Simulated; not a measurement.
**InPt$_{3}$: pressure against volume**

InPt$_{3}$, Pm-3m, a = 4.014 Å. The structure is a COD entry; whether it is the stable form wasn't checked. The program: r2SCAN, PAW, 500 eV, Γ-centred 10×10×10 mesh on 4 atoms, Gaussian smearing 0.10 eV; no spin polarisation. Symmetry fixes shape and atoms, so the cell is only scaled; pressure is positive in compression.

```tsv
V (Å³/atom)	P (GPa)
14.231	?
14.716	26.56
15.201	15.98
15.686	7.22
16.172	-0.01
16.657	-5.96
17.142	-10.87
17.789	-16.07
```

Q: Take V0 = 16.172 Å³/atom, count pressures from its P0 = -0.01 GPa, fit the third-order Birch–Murnaghan form to the other rows, and predict the missing pressure.

A: With the Eulerian strain f = ½[(V0/V)^(2/3) − 1] and y = (P − P0)/[3f(1 + 2f)^(5/2)], the form is the line y = B0 + 1.5 B0 (B0′ − 4) f. Rows (f, y): 0.03246, 233.1; 0.02107, 228.2; 0.01028, 222.8; -0.00975, 213.7; -0.01904, 209.5; -0.03078, 203.9. Means f = 0.0007067, y = 218.53; Σ(Δf)² = 0.003005, ΣΔfΔy = 1.390; the slope is their ratio. y = 218.2 + 462.5 f GPa, so B0 = 218.2 GPa and B0′ = 4 + 2 × (462.5)/(3 × 218.2) = 5.41. At V = 14.231, f = 0.04449, y = 238.78 and P = 39.43 GPa. The run gave 39.33 GPa, so the fit is 0.10 GPa too high, a small miss on the scale of the series.

Spin–orbit coupling is left out, which can shift energies with elements as heavy as these.

Wall-clock times with 4 atoms in the input, where recorded: r2SCAN single point (7 runs), 16 to 21 s each on one thread of Arm Neoverse V1; r2SCAN cell relaxation, 73 s on one thread of Intel Xeon Platinum 8375C (Ice Lake). This isn't a like-for-like benchmark. The hosts were shared with other jobs. The program was a development build.
